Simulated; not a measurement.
Calculated 41K NMR of the central transition for K₂Si₃SnO₉

Cell: a Materials Project structure (computed, not necessarily an observed phase), atoms as given.

```
K Si Sn O
1.0
     6.96851    0.00000    0.00000
    -3.48426    6.03491    0.00000
     0.00000    0.00000   10.17068
K Si Sn O
4 6 2 18
Cartesian
  3.4843 2.0116 5.6626
  0.0000 4.0233 0.5772
  3.4843 2.0116 9.5935
  0.0000 4.0233 4.5081
  4.7492 0.7769 2.5427
  1.7018 4.5013 7.6280
  -0.4369 2.3104 7.6280
  3.9211 3.7245 2.5427
  1.7825 1.5336 2.5427
  -1.2649 5.2580 7.6280
  0.0000 0.0000 5.0853
  0.0000 0.0000 0.0000
  -1.7692 5.9212 9.0157
  0.9560 1.4284 3.9303
  4.2433 4.4928 3.9303
  -0.7590 1.5421 9.0157
  2.5282 4.6065 9.0157
  5.2535 0.1137 3.9303
  5.2535 0.1137 1.1550
  2.5282 4.6065 6.2404
  -0.7590 1.5421 6.2404
  4.2433 4.4928 1.1550
  0.9560 1.4284 1.1550
  -1.7692 5.9212 6.2404
  -1.4857 3.6131 7.6280
  3.0966 0.5199 2.5427
  2.3862 3.0932 2.5427
  1.0981 2.9417 7.6280
  0.3876 5.5150 7.6280
  4.9700 2.4218 2.5427
```

Atoms are numbered from 1 in the order listed; like atoms form one site, named after its first atom.

Method: Kohn–Sham DFT, r2SCAN, plane waves and PAW, scalar-relativistic, 500 eV cutoff, Γ-centred 4×4×3 k-points, Fermi–Dirac smearing 0.02 eV.

41K has I = 3/2 and Q = 73.40 mb (Pyykkö 2018); at 21.1 T its Larmor frequency is ν₀ = 23.0 MHz. Only the quadrupole interaction is simulated: positions count from each site's isotropic chemical shift, and shift anisotropy, dipolar and J coupling are left out.

Simulated pattern of one K site (static powder, Gaussian broadening 4 kHz):

(offset (kHz), height): (-108.1, 0), (-103.7, 1), (-99.2, 66), (-94.8, 100), (-90.4, 61), (-85.9, 48), (-81.5, 41), (-77.0, 37), (-72.6, 34), (-68.1, 32), (-63.7, 30), (-59.2, 29), (-54.8, 28), (-50.4, 27), (-45.9, 26), (-41.5, 26), (-37.0, 25), (-32.6, 24), (-28.1, 24), (-23.7, 24), (-19.2, 24), (-14.8, 24), (-10.3, 23), (-5.9, 24), (-1.5, 23), (3.0, 19), (7.4, 19), (11.9, 19), (16.3, 20), (20.8, 21), (25.2, 23), (29.7, 24), (34.1, 26), (38.5, 29), (43.0, 34), (47.4, 43), (51.9, 71), (56.3, 47), (60.8, 1), (65.2, 0)

Q: Which |C_Q| and η does the pattern imply?

A: The pattern spans 153 kHz before broadening and its centre of gravity is at -29.4 kHz, which fixes P_Q; the places of the horns and steps fix η. That gives P_Q = 5.21 MHz, |C_Q| = 5.21 MHz and η = 0.00. The sign of C_Q can't be read from the pattern.

An axis of threefold or higher order runs through K, so V_zz lies along it and η is zero.

At this cell the r2SCAN pressure is -5 GPa, so with r2SCAN the cell would shrink if it were relaxed. The entry's cell may itself be off. The largest force is 0.4 eV/Å, so the atoms aren't at the calculated equilibrium and relaxing them would move these values.

Cost: a run of the calculation behind this (30 atoms in its input) needed 57 s on one thread of AMD EPYC 7R13 (Zen 3). Launch command: `dft run input.yaml --threads 1 --pin off --max-ram 2560MiB --backend cpu --events-out ev --progress --plain --runs-dir out`. The host was shared, and the program was a development build.
